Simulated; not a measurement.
## ScSi under changes of volume

One of the cells (18.139 Å³/atom); the others are scaled copies at fixed shape and fractional positions:

```
Sc Si
1.0
     1.99696   -4.95349    0.00000
     1.99696    4.95349    0.00000
     0.00000    0.00000    3.66745
Sc Si
2 2
Direct
  0.86079 0.13921 0.25000
  0.13921 0.86079 0.75000
  0.58056 0.41944 0.25000
  0.41944 0.58056 0.75000
```

The cell is a database's computed one.

| Quantity | Value |
| --- | --- |
| Program | unnamed code |
| Functional | PBEsol |
| Potentials or basis | built-in PAW |
| Cutoff | 420 eV (not typed: the program's choice for these potentials) |
| k mesh | 7 × 7 × 7 |
| Occupations | fermi-dirac, width 0.05 eV |
| Spin | no spin polarisation |

```tsv
volume (Å³/atom)	energy over the lowest point (meV/atom)	pressure (GPa)	largest force (eV/Å)
17.051	7.07	4.1	0.173
17.413	0.81	1.5	0.136
17.776	0.00	-0.8	0.103
18.139	4.10	-2.8	0.074
18.502	12.62	-4.7	0.068
18.865	25.12	-6.3	0.087
19.227	?	?	?
```

**Question.** What does the run at 19.227 Å³/atom give?

**Answer.** Energy over the lowest point 41.20 meV/atom; pressure -7.8 GPa; largest force 0.105 eV/Å.

Worked out: A Birch-Murnaghan fit of order 3 (a polynomial in V^(-2/3)) to the other rows has its minimum at 17.65 Å³/atom with B0 = V·E''(V) = 109 GPa and B' = 4.2 at fixed shape and positions, which overstates the stiffness. It gives 41.15 meV/atom at 19.227 Å³/atom, against the run's 41.20, and -dE/dV = -7.8 GPa, against -7.8.

Energies are extrapolated to zero smearing.

Caveats: the PAW data sets come from PBE, with cores solved anew for the run's functional, which leaves a small shift of forces and pressure.

Run times: 7 timed runs behind this (PBEsol single point; inputs of 4 atoms) took 1.4 to 2.2 s of wall time each (median 1.7 s), on 2 threads of Intel Xeon 6975P-C (Granite Rapids). Launch command: `dft run input.yaml --threads 2 --pin off --max-ram 5632MiB --backend cpu --events-out ev --progress --plain --runs-dir out`. The hosts were shared, and the program was a development build.
